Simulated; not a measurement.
AlFe3, 4 atoms in the cell. Symmetry: Fm-3m, No. 225, cubic system. Conventional cell: a = 5.774 Å, b = 5.774 Å, c = 5.774 Å, α = 90.00°, β = 90.00°, γ = 90.00°. Around Fe (site symmetry -43m) lie 4 Al at 2.50 Å and 4 Fe at 2.50 Å. Fe (site symmetry m-3m) is surrounded by 8 Fe at 2.50 Å. Al (site symmetry m-3m) is surrounded by 8 Fe at 2.50 Å. The cell comes from a database or a generator and needn't be the stable form of this composition.

| Item | Value |
| --- | --- |
| Program | unnamed code |
| Task | band structure |
| Functional | r2SCAN |
| Potentials or basis | all-electron LAPW, scalar-relativistic |
| Cutoff | 280 eV (chosen from the basis error) |
| Basis error allowed | 0.002 eV/atom |
| k mesh | 8 × 8 × 8 |
| Occupations | fermi-dirac, width 0.05 eV |
| Spin | collinear spin, ferromagnetic start |
| Starting moments | [3.0, 3.0, 3.0, 0.0] μB |

Potentials or basis: all-electron LAPW, scalar-relativistic.

Launch:

```sh
$ dft run input.yaml --threads 4 --pin off --max-ram 12288MiB --backend cpu --events-out ev --progress --plain --runs-dir out
```

Hardware: 4 threads of AMD EPYC 7R43 64-Core Processor (Zen 3), on a shared host.

Estimate the wall time of this run.

Wall time 41 s on 4 threads of AMD EPYC 7R43 64-Core Processor (Zen 3), on a shared host, peak memory 0.92 GiB. Counts: scf iterations 17, plane waves 531, k points 29, bands 41.
